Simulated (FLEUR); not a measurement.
**HfTe2: single point with PBEsol**

HfTe2:

```
CELL_PARAMETERS angstrom
3.99240 0.00000 0.00000
-1.99620 3.45752 0.00000
0.00000 0.00000 7.03236
ATOMIC_POSITIONS crystal
Hf 0.00000 0.00000 0.00000
Te 0.66667 0.33333 0.75270
Te 0.33333 0.66667 0.24730
```

The cell is a database's computed one.

* Program: FLEUR MaX-R8.1 (later development tree)
* Task: single point
* Functional: PBEsol
* Potentials or basis: all-electron
* Basis: FLAPW
* Kmax: 4.34 1/bohr
* k mesh: 8 × 8 × 4
* Occupations: fermi-dirac, width 0.05 eV
* Spin: no spin polarisation
* Gmax: 13.4 1/bohr
* Muffin-tin radii: Hf 2.64, Te 2.26 bohr
* lmax: Hf 10, Te 9
* lnonsphr: Hf 10, Te 9
* Local orbitals a species: Hf 4, Te 6
* Max iterations: 60
* Mixing factor: 0.05
* Mixer: Anderson
* Mixer history: 15
* Density convergence: 1e-05 me/bohr^3

The band gap on the k mesh is none (metal or under the smearing width). The valence electrons inside the program's atomic spheres are Hf 23.86; Te 18.93 (radii Hf 2.64, Te 2.26 bohr).

Levels at points of the mesh, in eV from the Fermi level:
```csv
k point,band 32,band 33,band 34,band 35,band 36,band 37,band 38,band 39
"(0.00, 0.00, 0.00)",-2.17,-0.19,0.34,0.34,0.85,0.88,0.88,4.01
"(0.00, 0.00, 0.50)",-2.14,-2.14,0.21,0.21,0.87,0.87,1.32,4.33
"(0.00, 0.50, 0.00)",-2.60,-2.31,-2.18,-1.25,0.11,2.33,2.33,3.38
"(0.00, 0.50, 0.50)",-2.56,-2.31,-1.31,-1.02,-0.08,2.33,2.34,3.73
```

Core levels (eV from the Fermi level):
| atom | levels |
| --- | --- |
| 1 Hf | 1s1/2 -65173.3, 2s1/2 -11135.9, 2p1/2 -10635.6, 2p3/2 -9444.4, 3s1/2 -2534.1, 3p1/2 -2312.3, 3p3/2 -2057.1, 4s1/2 -507.1, 3d3/2 -1681.8, 3d5/2 -1626.1, 4p1/2 -416.3, 4p3/2 -357.8, 4d3/2 -208.6, 4d5/2 -197.9 |
| 2 Te | 1s1/2 -31586.4, 2s1/2 -4838.2, 2p1/2 -4533.3, 2p3/2 -4259.1, 3s1/2 -958.5, 3p1/2 -833.1, 3p3/2 -782.0, 4s1/2 -158.8, 3d3/2 -560.7, 3d5/2 -550.0 |
| 3 Te | 1s1/2 -31586.4, 2s1/2 -4838.2, 2p1/2 -4533.3, 2p3/2 -4259.1, 3s1/2 -958.5, 3p1/2 -833.1, 3p3/2 -782.0, 4s1/2 -158.8, 3d3/2 -560.7, 3d5/2 -550.0 |

It took 51 s on 4 MPI ranks on Intel(R) Xeon(R) 6975P-C (Granite Rapids), with other jobs on the host.

 Spin-orbit coupling is left out, which matters for the levels of Hf, Te.
